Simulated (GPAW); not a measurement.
Si2Ni:

```xyz
3
Lattice="0.0000 2.7030 2.7030 2.7030 0.0000 2.7030 2.7030 2.7030 0.0000" Properties=species:S:1:pos:R:3 pbc="T T T"
Ni    0.0000    0.0000    0.0000
Si    4.0545    4.0545    4.0545
Si    1.3515    1.3515    1.3515
```

```yaml
Program: GPAW 26.7.0
Task: relaxation of cell and atoms
Functional: PBEsol
Dispersion: D4
Potentials_or_basis: PAW data sets generated in the run's folder for this functional
Cutoff: 600 eV
Basis: pw
k_mesh: 7 × 7 × 7
Occupations: fermi-dirac, width 0.05 eV
Spin: collinear spin, ferromagnetic start
Starting_moments: "[1.0, 0.0, 0.0] μB"
```

At the start: pressure -3.2 GPa; volume 13.17 Å³/atom.

Q: How do energy, volume and symmetry change on relaxing?

A: Over 3 steps the energy falls by 2.5 meV/atom and the volume is 12.91 Å³/atom (-1.9 %); space group Fm-3m (No. 225, to 0.05 Å); moment 0.00 μB per cell.

The path:
```csv
step,energy change (eV),largest force (eV/Å),pressure (GPa),volume (Å³)
1,0.0000,0.0000,-3.22,39.50
2,-0.0027,0.0000,-2.61,39.35
3,-0.0076,0.0000,0.07,38.73
```

Final structure:
```
Ni Si
1.0
     0.00000    2.68540    2.68540
     2.68540    0.00000    2.68540
     2.68540    2.68540    0.00000
Ni Si
1 2
Direct
  0.00000 0.00000 0.00000
  0.75000 0.75000 0.75000
  0.25000 0.25000 0.25000
```

Caveat: each step starts from the last one's moments, so a moment once lost doesn't come back; the stock nickel data set gives pressures a few GPa off other programs; the real-space grid changes only in steps as the cell moves; pairwise dispersion overbinds metals, which lowers pressure and volume.

Cost: the PBEsol+D4 cell relaxation behind this (3 atoms in its input) took 2.7 min of wall time on one thread of Arm Neoverse V2. The host was shared with other jobs, which can slow a run.
